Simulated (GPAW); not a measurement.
Runs of GPAW 26.7.0 on SnO2 (Cassiterite). It takes space group P4_2/mnm (No. 136, tetragonal). The conventional cell has a = 4.738 Å, b = 4.738 Å, c = 3.187 Å, α = 90.00°, β = 90.00°, γ = 90.00°. Sn (site symmetry mmm) is surrounded by 6 O at 2.05 to 2.06 Å. O (site symmetry m2m) is surrounded by 3 Sn at 2.05 to 2.06 Å. 

```csv
task,level,potentials or basis,spin,cell,cutoff (eV),band path,band points,spin axis theta (degrees),spin axis phi (degrees),soc after scf,grid spacing,gap on the mesh (eV),pressure (GPa),relaxed volume (Å³/atom),largest force (eV/Å)
band structure,vdW-DF2,"GPAW PAW data sets (gpaw-data 1.2.1), pw","SOC, no magnetisation",as given,800,"GXMGZRAZ,XR,MA",100,54.7,45,second variation,-,(b),-,-,0.41
relaxation of cell and atoms,RPBE+D3,"the program's PAW data sets (release 1.2.1) made for this functional, pw",off,relaxed,800,-,-,-,-,-,-,0.86,0.2,12.50,0.01
relaxation of cell and atoms,PBEsol+D3(BJ),"PAW data sets generated in the run's folder for this functional, pw",off,relaxed,800,-,-,-,-,-,-,1.16,0.0,11.93,0.03
band structure,PBE,"GPAW PAW data sets (gpaw-data 1.2.1), pw","SOC, no magnetisation",as given,800,"GXMGZRAZ,XR,MA",80,54.7,45,second variation,-,1.31,(a),-,0.25
relaxation of cell and atoms,SOGGA,"PAW data sets generated in the run's folder for this functional, pw",off,relaxed,800,-,-,-,-,-,-,1.06,0.4,12.04,0.03
relaxation of cell and atoms,LDA,"the program's PAW data sets (release 1.2.1) made for this functional, pw",off,relaxed,800,-,-,-,-,-,-,1.31,0.0,11.74,-
band structure,LDA,"the program's PAW data sets (release 1.2.1) made for this functional, pw","SOC, no magnetisation",as given,800,"GXMGZRAZ,XR,MA",100,0,0,second variation,-,1.16,-2.8,-,0.12
band structure,C09-vdW,"GPAW PAW data sets (gpaw-data 1.2.1), pw","SOC, no magnetisation",as given,800,"GXMGZRAZ,XR,MA",60,90,45,second variation,-,1.35,-,-,0.26
band structure,PBE,"GPAW PAW data sets (gpaw-data 1.2.1), fd",off,as given,-,"GXMGZRAZ,XR,MA",100,-,-,-,0.2 Å,1.34,-,-,0.30
band structure,LDA,"PAW data sets generated in the run's folder for this functional, pw",off,as given,800,"GXMGZRAZ,XR,MA",60,-,-,-,-,1.16,-2.8,-,0.12
band structure,AM05,"PAW data sets generated in the run's folder for this functional, pw","SOC, no magnetisation",as given,800,"GXMGZRAZ,XR,MA",100,0,0,second variation,-,1.27,3.6,-,0.17
```

Alike in all rows: k mesh 4 × 4 × 5; smearing fermi-dirac 0.05 eV; the mesh is coarse, so values aren't converged.

Question: Estimate the missing entries.

Answer: (a) 9.6; (b) 1.47.

Caveats: spin-orbit coupling is left out, which moves the levels of the heavy elements (some runs); spin-orbit coupling was added after a scalar SCF, so levels and gaps hold it while energy, forces, pressure and moments don't (some runs); this program's spin-orbit splittings come out too wide for heavy elements (some runs); the real-space grid changes only in steps as the cell moves (some runs); the PAW data sets were made with another functional, which shifts forces and pressure a little (some runs); the real-space grid adds noise to forces (some runs).

A k mesh can miss the band edges, and rows without SOC leave out spin-orbit coupling on Sn.

Timing: 11 timed runs behind this (inputs of 6 atoms) took 2.3 to 11 min of wall time each (median 3.6 min), on one thread of Arm Neoverse V2. For example: PBEsol+D3(BJ) cell relaxation, 2.3 min; LDA band structure (2 runs), 2.5 to 3.6 min each; vdW-DF2 band structure, 3.4 min; LDA cell relaxation, 4.8 min; RPBE+D3 cell relaxation, 6.4 min; PBE band structure (2 runs), 3.1 to 11 min each. Each time covers all that its run computed. The hosts were shared with other jobs.
